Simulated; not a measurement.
# SiP2: structure and electronic properties

The task here is to estimate one member of a computed series from the others.

Method: DFT r2SCAN, scalar-relativistic, plane waves, PAW.

### The system as given

It takes space group Pa-3 (No. 205, cubic). Conventional cell: a = 5.681 Å, b = 5.681 Å, c = 5.681 Å, α = 90.00°, β = 90.00°, γ = 90.00°. Around Si (site symmetry -3) lie 6 P at 2.39 Å. Around P (site symmetry 3) lie 1 P at 2.16 Å and 3 Si at 2.39 Å.

Structure file:

```cif
data_structure
_symmetry_space_group_name_H-M 'P 1'
_symmetry_Int_Tables_number 1
_cell_length_a 5.6810
_cell_length_b 5.6810
_cell_length_c 5.6810
_cell_angle_alpha 90.000
_cell_angle_beta 90.000
_cell_angle_gamma 90.000
_cell_volume 183.35
loop_
_atom_site_label
_atom_site_type_symbol
_atom_site_fract_x
_atom_site_fract_y
_atom_site_fract_z
_atom_site_occupancy
Si1 Si 0.00000 0.00000 0.00000 1
Si2 Si 0.50000 0.00000 0.50000 1
Si3 Si 0.50000 0.50000 0.00000 1
Si4 Si 0.00000 0.50000 0.50000 1
P1 P 0.39047 0.39047 0.39047 1
P2 P 0.10953 0.60953 0.89047 1
P3 P 0.89047 0.10953 0.60953 1
P4 P 0.60953 0.89047 0.10953 1
P5 P 0.60953 0.60953 0.60953 1
P6 P 0.89047 0.39047 0.10953 1
P7 P 0.10953 0.89047 0.39047 1
P8 P 0.39047 0.10953 0.89047 1
```

Source of the structure: the Crystallography Open Database.

The first run:

(A quick probe on a coarse mesh, which set the mesh and smearing, is not shown.)

Contents of input.yaml:

```yaml
crystal:
  lattice:
    - [5.681, 0.0, 0.0]
    - [0.0, 5.681, 0.0]
    - [0.0, 0.0, 5.681]
  atoms:
    - { symbol: Si, position: [0.0, 0.0, 0.0] }
    - { symbol: Si, position: [0.5, 0.0, 0.5] }
    - { symbol: Si, position: [0.5, 0.5, 0.0] }
    - { symbol: Si, position: [0.0, 0.5, 0.5] }
    - { symbol: P, position: [0.39047, 0.39047, 0.39047] }
    - { symbol: P, position: [0.10953, 0.60953, 0.89047] }
    - { symbol: P, position: [0.89047, 0.10953, 0.60953] }
    - { symbol: P, position: [0.60953, 0.89047, 0.10953] }
    - { symbol: P, position: [0.60953, 0.60953, 0.60953] }
    - { symbol: P, position: [0.89047, 0.39047, 0.10953] }
    - { symbol: P, position: [0.10953, 0.89047, 0.39047] }
    - { symbol: P, position: [0.39047, 0.10953, 0.89047] }
basis:
  ecutwfc: 500
kpoints:
  mp_grid: { grid: [6, 6, 6] }
hamiltonian:
  xc: r2scan
scf:
  occupations: { method: gaussian, width: 0.1 }
output:
  forces: true
  stress: true
  eigenvalues: true
  write_density: true
  write_potential: true
  elf: true
  volumetric_format: npy
relax:
  adjacent_minimum: "off"
  f_tol: 0.005
  max_steps: 80
  cell: { stress_tol: 0.05 }
```

Run with:

```sh
> dft run input.yaml --threads 8 --pin off --max-ram 22528MiB --backend cpu --events-out ev --progress --plain --runs-dir out
```

Among the steps run: The relaxation; Bands, states and charges; Point at V/V0 = 0.97; Point at V/V0 = 1.03; Point at V/V0 = 0.94; The cell scaled to 1.06 of its volume.

One table of the session follows, with a row left open; its other results are not shown here.

It belongs to the step «Energy against volume». 

| volume (Å³/atom) | energy above the lowest point (meV/atom) | pressure (GPa) |
| --- | --- | --- |
| 14.706 | 23.4 | 8.47 |
| 15.175 | 5.5 | 3.88 |
| 15.644 | 0.0 | -0.01 |
| 16.113 | ? | ? |
| 16.583 | 18.7 | -6.04 |

**Question.** Estimate the row for volume (Å³/atom) = 16.113.

Worked estimate for «energy above the lowest point (meV/atom)». A straight line through the neighbours (15.644, 0.0) and (16.583, 18.7) gives 0.0 + (18.7 − 0.0) × (16.113 − 15.644) / (16.583 − 15.644) = 9.3; a parabola fitted to 3 rows on both sides gives 4.4.

The run gave: energy above the lowest point (meV/atom): 5.0; pressure (GPa): -3.28. In «energy above the lowest point (meV/atom)» the line misses by +4.3 and the parabola by -0.6.

Limits of these values: Warnings in the runs' records: stress scf threshold loose.

Wall time of the runs with 12 atoms in the input, where recorded: r2SCAN single point (2 runs), 1.5 to 8.9 s each; r2SCAN relaxation (4 runs), 8.1 to 8.6 s each; r2SCAN cell relaxation, 12 s. They ran on 8 threads (processor not recorded). Each time covers all that its run computed. The program was a development build.
